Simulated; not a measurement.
**TaC: elastic constants**

The task, for TaC: compute the elastic constants.

The COD entry's cell or inner coordinates are ideal or old and differ from later refinements, so a difference from it is no clean test against experiment.

Computed with an electronic-structure code (DFT PBE, scalar-relativistic, plane waves, PAW, unless a step's input says otherwise).

2 further runs of the same task are left out: 2 set aside as unsound or not needed.

**What was measured.**

Rietveld refinement of X-ray data from a commercial powder gives $a = 4.4557 \pm 0.0001$ Å at room temperature [1]. A 150 nm sputtered (111) film on sapphire, annealed at 1600 °C, is slightly rhombohedral, with a cell angle of 89.7° [2]; this describes the supported film, not the bulk cubic phase.

Magnetic susceptibility places the superconducting transition at 10.3 K both in loose powder [1] and in a flux-grown single crystal [3]. An s-wave fit to the crystal's specific heat gives a lower 9.7 K [3]. A 3 nm epitaxial (111) film on 4H-SiC has its resistive transition at 9.1 K, which the source considers consistent with stoichiometric cubic TaC [4]. Carbon vacancies, common in this carbide, lower the transition temperature.

The normal-state electronic specific-heat coefficient is $3.1 \pm 0.8$ mJ mol$^{-1}$ K$^{-2}$ for pressed powder [1]. The crystal gives 2.21 mJ mol$^{-1}$ K$^{-2}$, from a fit that left the coefficient free in case part of the sample was not superconducting [3]. Electron-phonon coupling raises this coefficient above the bare band-structure value by a factor $1+\lambda$.

The coupling constant $\lambda$, derived from the McMillan formula with $\mu^* = 0.13$, is $0.65 \pm 0.03$ for the powder [1] and 0.986 for the crystal [3]. With nearly equal transition temperatures, the difference lies in the Debye temperatures used; the larger $\lambda$ rests on a resistive one that is unusually low for so stiff a carbide, and is therefore doubtful.

Sources

[1] "Superconductivity and topological aspects of the rock-salt carbides NbC and TaC" (2020, arXiv:2006.02321)
[2] "Designing low-cost TaC virtual substrates for $Al_xGa_{1-x}N$ epitaxy" (2022, arXiv:2208.11769)
[3] "Superconductivity in centrosymmetric topological superconductor candidate TaC" (2021, arXiv:2102.02003)
[4] "Bottom-up growth of monolayer honeycomb SiC" (2023, arXiv:2301.06498)

Compared below:

“Superconductivity and topological aspects of the rock-salt carbides NbC and TaC”, 2020, arxiv:2006.02321 reports, for a powder of TaC: debye temperature 590 ± 20 K.

The runs below are set against these values where they give the same quantity.

## (1) The structure to begin with

It takes space group Fm-3m (No. 225, cubic). Conventional cell: a = 4.476 Å, b = 4.476 Å, c = 4.476 Å, α = 90.00°, β = 90.00°, γ = 90.00°. Around Ta (site symmetry m-3m) lie 6 C at 2.24 Å. Around C (site symmetry m-3m) lie 6 Ta at 2.24 Å.

Coordinates:

```xyz
2
Lattice="0.0000 2.2382 2.2382 2.2382 0.0000 2.2382 2.2382 2.2382 0.0000" Properties=species:S:1:pos:R:3 pbc="T T T"
Ta    0.0000    0.0000    0.0000
C     2.2382    2.2382    2.2382
```

This cell was relaxed beforehand with the same method: volume 11.21 Å³/atom, gap on the mesh none (metal).

## (2) Elastic constants, atoms relaxed

input.yaml reads:

```yaml
crystal:
  lattice:
    - [0.0, 2.2381631047, 2.2381631047]
    - [2.2381631047, 0.0, 2.2381631047]
    - [2.2381631047, 2.2381631047, 0.0]
  atoms:
    - { symbol: Ta, position: [0.0, 0.0, 0.0] }
    - { symbol: C, position: [0.5, 0.5, 0.5] }
basis:
  ecutwfc: 420
kpoints:
  mp_grid: { grid: [16, 16, 16] }
hamiltonian:
  xc: pbe
scf:
  occupations: { method: fermi_dirac, width: 0.15 }
output:
  forces: true
  stress: true
  eigenvalues: true
elastic:
  mode: relaxed_ion
  amplitude: 0.005
```

Started as:

```console
$ dft run input.yaml --threads 1 --pin off --max-ram 2560MiB --backend cpu --events-out ev --progress --plain --runs-dir out
```

The program printed:

```text
Warning: RAYON_NUM_THREADS=1 ignored (pool sized by the plan → 1); use --threads N
band count auto-derived: 14 (N_el = 17.0; filled up to band 9; 13 by the electrons, moments and atoms)
Engine: dft, x86_64-unknown-linux-gnu
Pseudopotentials: kind: paw
Pseudopotential: Ta, paw, valence charge 13, recommended cutoff 420 eV (normal), Ta.paw
Pseudopotential: C, paw, valence charge 4, recommended cutoff 420 eV (normal), C.paw
Functional definition: PBE
  parameter kappa = 0.804
  parameter beta = 0.06672455060314922
  exchange = pbe_x(kappa = kappa, mu = beta*pi^2/3)
  correlation = pbe_c(beta = beta)
Crystal: 2 atoms, lattice volume = 22.424 Å³
Basis set: ecut = 420 eV, 411 PW (Γ), exchange–correlation on 48×48×48 points (8 copies of the dense FFT grid, shifted against one another)
Bands: 14, of which v1, the nominal top of the filled ones, is band 9 counted from 1 (8 counted from 0)
Symmetry: 48 space group operations
Space group: Fm-3m (ITA 225), of the structure as read, at distance tolerance 2.8e-5 Å
k-points: 145 of 4096
Non-local potential: Ta, projectors of the file, l = 0: 3, l = 1: 2, l = 2: 2, l = 3: 1
Non-local potential: C, projectors of the file, l = 0: 2, l = 1: 2, l = 2: 1
PAW form: soft (Blöchl's): semilocal exchange-correlation on the pseudo side does not see the compensation charge
PAW one-centre angular grid: Ta, 590 points (default); XC on 64 Gauss nodes
PAW one-centre angular grid: C, 110 points (default); XC on 64 Gauss nodes
Initial density: superposition of atomic densities (neutral atoms: chi_scale 0, normalization atom), corrected by the library's trained network
Initial wavefunctions: pseudopotential atomic-orbital guess
Functional: x = pbe(κ = 0.804, μ = 0.2195149727645171), c = pbe(β = 0.06672455060314922)
SCF iter   1: F=—  HF=-10184.409701 eV  |F-HF|=—  |Δ(HF+E_count)|=         —  Δρ=1.88e-3  dr2=6.02e-4  ethr=1.77e-3  ⟨swp⟩=5.2  Hψ=10466  notcnv=0
preconditioner: auto → none  [metal: Δε(μ)=0.050 eV  Ē_g=11.235 eV  σ=0.150 eV  W_gap=0.08  n_scr=8 (ndim 8)  ℏωp=23.5 eV  f_vac=0.000  D(μ)=0.59/eV (n_scr^D=0)  sad-step TF]
SCF iter   2: F=—  HF=-10184.409635 eV  |F-HF|=—  |Δ(HF+E_count)|=   6.61e-5  Δρ=1.34e-3  dr2=3.64e-4  ethr=3.54e-6  ⟨swp⟩=2.2  Hψ=3885  notcnv=0
SCF iter   3: F=—  HF=-10184.409661 eV  |F-HF|=—  |Δ(HF+E_count)|=   2.61e-5  Δρ=3.72e-4  dr2=1.38e-5  ethr=2.14e-6  ⟨swp⟩=2.2  Hψ=2602  notcnv=0
SCF iter   4: F=—  HF=-10184.409656 eV  |F-HF|=—  |Δ(HF+E_count)|=   4.86e-6  Δρ=9.67e-5  dr2=5.41e-7  ethr=8.11e-8  ⟨swp⟩=2.3  Hψ=3277  notcnv=0
SCF iter   5: F=—  HF=-10184.409655 eV  |F-HF|=—  |Δ(HF+E_count)|=   1.29e-6  Δρ=1.32e-5  dr2=1.05e-8  ethr=3.18e-9  ⟨swp⟩=2.3  Hψ=3347  notcnv=0
SCF iter   6: F=—  HF=-10184.409655 eV  |F-HF|=—  |Δ(HF+E_count)|=   1.00e-8  Δρ=1.12e-6  dr2=2.44e-10  ethr=6.20e-11  ⟨swp⟩=2.7  Hψ=3269  notcnv=0
SCF iter   7: F=—  HF=-10184.409655 eV  |F-HF|=—  |Δ(HF+E_count)|=  1.46e-11  Δρ=2.63e-7  dr2=7.75e-12  ethr=1.44e-12  ⟨swp⟩=1.7  Hψ=2380  notcnv=0
SCF iter   8: F=—  HF=-10184.409655 eV  |F-HF|=—  |Δ(HF+E_count)|=  9.09e-12  Δρ=3.95e-8  dr2=1.94e-13  ethr=4.56e-14 (applied; sched 1.00e-12)  ⟨swp⟩=2.1  Hψ=3252  notcnv=0
SCF iter   9: F=-10184.409655 eV  HF=-10184.409655 eV  |F-HF|=5.46e-12  |Δ(HF+E_count)|=  7.28e-12  Δρ=2.13e-9  dr2=4.23e-16  ethr=1.00e-12  ⟨swp⟩=4.0  Hψ=5765  notcnv=0
SCF 1 converged in 9 iterations: F = -10184.409655 eV  dr2 = 4.23e-16
Crystal: 2 atoms, lattice volume = 22.199 Å³
Symmetry: 16 space group operations
k-points: 349 of 4096
Initial density: handed on by an earlier stage of this run
Initial wavefunctions: those handed on with the density
iter 1 solved again at ethr=1.09e-5 eV; its pass at ethr=3.10e-3 eV (dr2=1.86e-3 eV) is discarded
[... 1 line left out ...]
preconditioner: auto → none  [metal: Δε(μ)=0.007 eV  Ē_g=11.338 eV  σ=0.150 eV  W_gap=0.01  n_scr=8 (ndim 8)  ℏωp=23.6 eV  f_vac=0.000  D(μ)=0.59/eV (n_scr^D=0)]
[... 6 lines left out ...]
SCF 2 converged in 7 iterations: F = -10184.404404 eV  dr2 = 2.81e-14
Crystal: 2 atoms, lattice volume = 22.648 Å³
Basis set: ecut = 420 eV, 459 PW (Γ), exchange–correlation on 48×48×48 points (8 copies of the dense FFT grid, shifted against one another)
[... 2 lines left out ...]
preconditioner: auto → none  [metal: Δε(μ)=0.012 eV  Ē_g=11.127 eV  σ=0.150 eV  W_gap=0.02  n_scr=8 (ndim 8)  ℏωp=23.4 eV  f_vac=0.000  D(μ)=0.61/eV (n_scr^D=0)]
[... 5 lines left out ...]
SCF 3 converged in 6 iterations: F = -10184.404787 eV  dr2 = 1.72e-14
Crystal: 2 atoms, lattice volume = 22.536 Å³
Basis set: ecut = 420 eV, 443 PW (Γ), exchange–correlation on 48×48×48 points (8 copies of the dense FFT grid, shifted against one another)
[... 1 line left out ...]
preconditioner: auto → none  [metal: Δε(μ)=0.028 eV  Ē_g=11.179 eV  σ=0.150 eV  W_gap=0.05  n_scr=8 (ndim 8)  ℏωp=23.5 eV  f_vac=0.000  D(μ)=0.60/eV (n_scr^D=0)]
[... 3 lines left out ...]
SCF 4 converged in 4 iterations: F = -10184.408422 eV  dr2 = 3.30e-14
Crystal: 2 atoms, lattice volume = 22.311 Å³
[... 1 line left out ...]
preconditioner: auto → none  [metal: Δε(μ)=0.006 eV  Ē_g=11.281 eV  σ=0.150 eV  W_gap=0.01  n_scr=8 (ndim 8)  ℏωp=23.6 eV  f_vac=0.000  D(μ)=0.59/eV (n_scr^D=0)]
[... 3 lines left out ...]
SCF 5 converged in 4 iterations: F = -10184.408376 eV  dr2 = 4.04e-16
Crystal: 2 atoms, lattice volume = 22.423 Å³
Basis set: ecut = 420 eV, 435 PW (Γ), exchange–correlation on 48×48×48 points (8 copies of the dense FFT grid, shifted against one another)
Symmetry: 8 space group operations
k-points: 621 of 4096
[... 2 lines left out ...]
preconditioner: auto → none  [metal: Δε(μ)=0.042 eV  Ē_g=11.229 eV  σ=0.150 eV  W_gap=0.07  n_scr=8 (ndim 8)  ℏωp=23.5 eV  f_vac=0.000  D(μ)=0.59/eV (n_scr^D=0)]
[... 5 lines left out ...]
SCF 6 converged in 6 iterations: F = -10184.408412 eV  dr2 = 4.04e-14
[... 2 lines left out ...]
preconditioner: auto → none  [metal: Δε(μ)=0.039 eV  Ē_g=11.229 eV  σ=0.150 eV  W_gap=0.07  n_scr=8 (ndim 8)  ℏωp=23.5 eV  f_vac=0.000  D(μ)=0.59/eV (n_scr^D=0)]
[... 3 lines left out ...]
SCF iter   5: F=—  HF=-10184.408412 eV  |F-HF|=—  |Δ(HF+E_count)|=  9.09e-12  Δρ=6.86e-8  dr2=1.13e-12  ethr=4.83e-14 (applied; sched 1.00e-12)  ⟨swp⟩=2.0  Hψ=13038  notcnv=0
SCF iter   6: F=-10184.408412 eV  HF=-10184.408412 eV  |F-HF|=3.64e-12  |Δ(HF+E_count)|=  3.64e-12  Δρ=1.70e-8  dr2=6.72e-14  ethr=1.00e-12  ⟨swp⟩=2.8  Hψ=31031  notcnv=0
SCF 7 converged in 6 iterations: F = -10184.408412 eV  dr2 = 6.72e-14
SCF iter   1: F=—  HF=-10184.409352 eV  |F-HF|=—  |Δ(HF+E_count)|=         —  Δρ=7.47e-5  dr2=2.58e-8  ethr=1.00e-12  ⟨swp⟩=9.5  Hψ=62901  notcnv=0
preconditioner: auto → none  [metal: Δε(μ)=0.022 eV  Ē_g=11.229 eV  σ=0.150 eV  W_gap=0.04  n_scr=8 (ndim 8)  ℏωp=23.5 eV  f_vac=0.000  D(μ)=0.59/eV (n_scr^D=0)]
SCF iter   2: F=—  HF=-10184.409355 eV  |F-HF|=—  |Δ(HF+E_count)|=   2.21e-6  Δρ=3.74e-5  dr2=6.44e-9  ethr=1.00e-12  ⟨swp⟩=2.1  Hψ=17905  notcnv=0
SCF iter   3: F=—  HF=-10184.409355 eV  |F-HF|=—  |Δ(HF+E_count)|=   7.37e-7  Δρ=5.81e-8  dr2=3.52e-13  ethr=1.00e-12  ⟨swp⟩=2.2  Hψ=13089  notcnv=0
SCF iter   4: F=-10184.409355 eV  HF=-10184.409355 eV  |F-HF|=3.64e-12  |Δ(HF+E_count)|=  3.64e-12  Δρ=1.59e-8  dr2=1.92e-14  ethr=1.00e-12  ⟨swp⟩=4.1  Hψ=27483  notcnv=0
SCF 8 converged in 4 iterations: F = -10184.409355 eV  dr2 = 1.92e-14
SCF iter   1: F=—  HF=-10184.409352 eV  |F-HF|=—  |Δ(HF+E_count)|=         —  Δρ=7.47e-5  dr2=2.58e-8  ethr=1.00e-12  ⟨swp⟩=10.0  Hψ=65987  notcnv=0
SCF iter   2: F=—  HF=-10184.409355 eV  |F-HF|=—  |Δ(HF+E_count)|=   2.21e-6  Δρ=3.74e-5  dr2=6.44e-9  ethr=1.00e-12  ⟨swp⟩=2.1  Hψ=17867  notcnv=0
SCF iter   3: F=—  HF=-10184.409355 eV  |F-HF|=—  |Δ(HF+E_count)|=   7.37e-7  Δρ=5.79e-8  dr2=3.46e-13  ethr=1.00e-12  ⟨swp⟩=2.2  Hψ=13101  notcnv=0
SCF iter   4: F=-10184.409355 eV  HF=-10184.409355 eV  |F-HF|=5.46e-12  |Δ(HF+E_count)|=  3.64e-12  Δρ=1.59e-8  dr2=1.94e-14  ethr=1.00e-12  ⟨swp⟩=4.1  Hψ=27487  notcnv=0
SCF 9 converged in 4 iterations: F = -10184.409355 eV  dr2 = 1.94e-14
SCF converged after 9 iterations
Free energy (F): -10184.409655 eV
Harris-Foulkes:  -10184.409655 eV  (|F-HF|=5.46e-12)
Internal energy: -10184.364133 eV  (E = F + TS)
E sigma→0 (E₀):  -10184.386894 eV
Entropy (-TS):   -0.045522 eV (-22.761 meV/atom)
Fermi energy:    19.718829 eV
--- Per-component energies (eV) ---
  E_band       = -69.149180
  E_kinetic    = 456.180750
  E_local      = -561.353782  (includes V_loc(G=0)·N_el)
  E_nonlocal   = 40.799076
  E_hartree    = 190.255875
  E_xc         = -267.879794
  E_vxc        = -265.452789  (∫ρ·V_xc dr)
  E_paw        = -8495.817423  (= ΣΔE_a)
  E_vpaw       = -119.834350  (= ΣTr[D̂ρ^β])
  E_aug_tail   = 0.000165  (compensation charges beyond the density's cutoff)
  E_ewald      = -1546.549000
  E_smearing   = -0.045522  (= −TS)
  E_closure    = 0.000000  (closes the sum)
  Σ components = -10184.409655   (vs F -10184.409655, Δ=0.00e0)
--- Forces (eV/Å), atoms counted from 1 ---
  atom   1  Ta    -0.00000000     0.00000000     0.00000000
  atom   2  C      0.00000000    -0.00000000    -0.00000000
  max |Σ_I F_I| component: 8.35e-30 eV/Å
--- Stress (GPa, compression-positive) ---
        0.001067       0.000000      -0.000000
       -0.000000       0.001067      -0.000000
        0.000000       0.000000       0.001067
  P = ⅓ Tr σ = 0.0011 GPa (0.011 kbar)
--- Band table (eV; the first three rows and the last of 145) ---
  k-point 0: bands = ["-49.0652", "-15.3374", "-15.3374", "-15.3374", "5.0160", "18.4151", "18.4151", "18.4151", "19.2331", "19.2331", "19.2331", "20.3685", "20.3685", "26.0889"]
  k-point 1: bands = ["-49.0636", "-15.3648", "-15.3402", "-15.3402", "5.1234", "17.8125", "18.1521", "18.1521", "18.8917", "18.8917", "19.5973", "21.1866", "21.1866", "26.3085"]
  k-point 2: bands = ["-49.0589", "-15.4420", "-15.3480", "-15.3480", "5.4377", "16.7856", "17.2891", "17.2891", "19.0678", "19.0678", "20.0086", "22.5067", "22.5067", "26.8799"]
  k-point 144: bands = ["-49.0075", "-15.7602", "-15.7602", "-15.5844", "7.9624", "14.4852", "14.7580", "14.7580", "21.3044", "21.3044", "23.7512", "24.5899", "25.9517", "32.0356"]
--- Elastic constants: 2 strain directions × 4 members + reference (group order 48) ---
  dense FFT box of the reference and of every strained cell: 24×24×24
  strains applied: 11, 23; error gains: componentwise 1.00 (the most a stress slope's error grows in a printed constant), spectral 1.73 (1 for all six strains in a standard setting)
  C = ∂σ_k/∂η_j (tension-positive GPa; Voigt order 11 22 33 23 13 12):
       725.162    122.464    122.464     -0.000     -0.000      0.000
       122.464    725.162    122.464     -0.000      0.000      0.000
       122.464    122.464    725.162      0.000     -0.000     -0.000
         0.000      0.000      0.000    180.095      0.000     -0.000
        -0.000     -0.000      0.000     -0.000    180.095      0.000
         0.000     -0.000      0.000     -0.000      0.000    180.095
  reference stress σ⁰ (GPa):     -0.001     -0.001     -0.001      0.000      0.000      0.000
  C* (energy form; C + prestress term) asymmetry max|C*_kj − C*_jk| = 2.842e-14 GPa — a small one proves nothing (zero by symmetry where the batch's group is 432, −43m or m−3m); a large one is finite-difference/SCF noise where every solve meets its electron count
  moduli (Voigt/Reuss/Hill, GPa): K = 323.36/323.36/323.36   G = 228.60/214.64/221.62   E = 541.21   ν = 0.221
  mechanically stable: yes (min eigenvalue of sym C = 180.09 GPa)
  strain η (Voigt 11):  stress-route row diagonal C_11 = 725.16 GPa, energy-path curvature d²(F+E_count+ΔE)/dδ²/Ω₀ = 725.19 GPa
    cells at ±δ against ±2δ: C11 725.36 and 725.94 GPa, apart by 0.08 % of the column's largest entry
         δ    σ_11 (GPa)             F (eV)   n_scf  n_hpsi   n_pw
    -1.000e-2      -7.6740      -10184.4044035       7   84560    448   relax 0 steps, max|allowed force component| 1.58e-30 eV/Å
    -5.000e-3      -3.7316      -10184.4083758       4   69930    452   relax 0 steps, max|allowed force component| 1.08e-30 eV/Å
     5.000e-3       3.5219      -10184.4084218       4   73672    452   relax 0 steps, max|allowed force component| 4.54e-30 eV/Å
     1.000e-2       6.8448      -10184.4047875       6   74804    459   relax 0 steps, max|allowed force component| 1.58e-30 eV/Å
  strain η (Voigt 23):  stress-route row diagonal C_44 = 180.09 GPa, energy-path curvature d²(F+E_count+ΔE)/dδ²/Ω₀ = 180.15 GPa
    cells at ±δ against ±2δ: C44 180.07 and 179.99 GPa, apart by 0.05 % of the column's largest entry
         δ    σ_23 (GPa)             F (eV)   n_scf  n_hpsi   n_pw
    -1.000e-2      -1.7999      -10184.4084118       6  145057    450   relax 0 steps, max|allowed force component| 1.40e-29 eV/Å
    -5.000e-3      -0.9003      -10184.4093553       4  132000    452   relax 0 steps, max|allowed force component| 2.09e-29 eV/Å
     5.000e-3       0.9003      -10184.4093553       4  128938    452   relax 0 steps, max|allowed force component| 1.93e-29 eV/Å
     1.000e-2       1.7999      -10184.4084118       6  129748    450   relax 0 steps, max|allowed force component| 1.38e-30 eV/Å
```

It took 30 s on 1 thread of AMD EPYC 9R45 (Zen 5), shared host; peak memory 0.53 GiB.

What follows for a polycrystal (Hill averages; density 14.289 g/cm³):

| quantity | value |
| --- | --- |
| bulk modulus B | 323.4 GPa |
| shear modulus G | 221.6 GPa |
| B/G | 1.46 |
| universal anisotropy index | 0.33 |
| sound speeds v_l, v_t | 6581, 3938 m/s |
| Debye temperature Θ | 580 K |

Young's modulus by Cartesian direction:

```csv
direction,E (GPa)
"(1, 0, 0)",690
"(0, 1, 0)",690
"(0, 0, 1)",690
"(1, 1, 0)",498
"(1, 0, 1)",498
"(0, 1, 1)",498
"(1, 1, 1)",456
```

## (3) Outcome

| quantity | value |
| --- | --- |
| C11, C12, C44 (relaxed-ion) | 725, 122, 180 GPa |
| B, G, E (Hill) (relaxed-ion) | 323, 222, 541 GPa |
| Poisson ratio (relaxed-ion) | 0.22 |
| Debye temperature | 580 K |

**Reading.** The tensor is positive definite (least eigenvalue 180 GPa), so the crystal resists every homogeneous strain. B/G = 1.46 lies under 1.75, which by Pugh's rule of thumb suggests brittle behaviour; Young's modulus ranges from about 456 to 690 GPa with direction. Measured Debye temperature of TaC: 590 K (powder; “Superconductivity and topological aspects of the rock-salt carbides NbC and TaC”, 2020, arxiv:2006.02321). This calculation gives 580 K (-1.8 %). Spin-orbit coupling is left out for Ta. In a metal such response values depend on mesh and smearing, which were not converged here.
